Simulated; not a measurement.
K2HS2NO6 — ¹⁷O NMR of the central transition

Cell: a Materials Project structure (computed, not necessarily an observed phase), taken as it stands.

Space group C2/c (No. 15); a = 12.7431, b = 7.7323, c = 7.2782 Å, β = 90.03°.

```csv
site,Wyckoff,site symmetry,x,y,z
K,8f,1,0.1544,0.1366,0.8584
H,4e,2,0.5000,0.9528,0.7500
S,8f,1,0.5997,0.1779,0.8623
N,4e,2,0.5000,0.0844,0.7500
O13,8f,1,0.5572,0.2695,0.0231
O17,8f,1,0.6665,0.0303,0.9077
O21,8f,1,0.6477,0.3000,0.7321
```

One atom of each set is listed; the run and its k-mesh use a cell of 24 atoms with edges of 7.45, 7.45, 7.28 Å.

All values are calculated (DFT, r2SCAN, plane waves and PAW, scalar-relativistic, 500 eV cutoff, Γ-centred 3×3×3 k-points, Fermi–Dirac smearing 0.02 eV), not measured.

¹⁷O has I = 5/2 and Q = -25.58 mb (Pyykkö 2018); at 11.7 T its Larmor frequency is ν₀ = 67.6 MHz. Only the quadrupole interaction is simulated: positions count from each site's isotropic chemical shift, and J coupling is left out, as are shift anisotropy and dipolar coupling, which fast spinning averages.

**Question.** Simulate the second-order pattern (fast magic-angle spinning, Gaussian broadening 0.4 kHz) of site O21 (1 S at 1.47 Å; also 3 K at 2.76–2.90 Å).

**Answer.** The calculation gives C_Q = -8.17 MHz and η = 0.18, so ν_Q = 1.23 MHz and the centre of gravity lies at -88.6 ppm (-5.99 kHz).

```tsv
offset (kHz)	height
-15.60	0
-15.21	0
-14.83	4
-14.44	6
-14.05	7
-13.67	7
-13.28	7
-12.90	7
-12.51	7
-12.13	7
-11.74	8
-11.36	8
-10.97	8
-10.59	8
-10.20	16
-9.82	41
-9.43	52
-9.04	71
-8.66	87
-8.27	67
-7.89	57
-7.50	53
-7.12	50
-6.73	49
-6.35	48
-5.96	48
-5.58	48
-5.19	50
-4.81	51
-4.42	54
-4.03	59
-3.65	66
-3.26	83
-2.88	100
-2.49	79
-2.11	65
-1.72	54
-1.34	18
-0.95	0
-0.57	0
```

At O21 V_zz points along its bond to S (within 1°).

The largest force is 0.5 eV/Å, so the atoms aren't at the calculated equilibrium and relaxing them would move these values.

The run behind this (24 atoms in its input) took 83 s on one thread of Arm Neoverse V1. The command was `dft run input.yaml --threads 1 --pin off --max-ram 2560MiB --backend cpu --events-out ev --progress --plain --runs-dir out`. The host was shared with other jobs. The program was a development build.
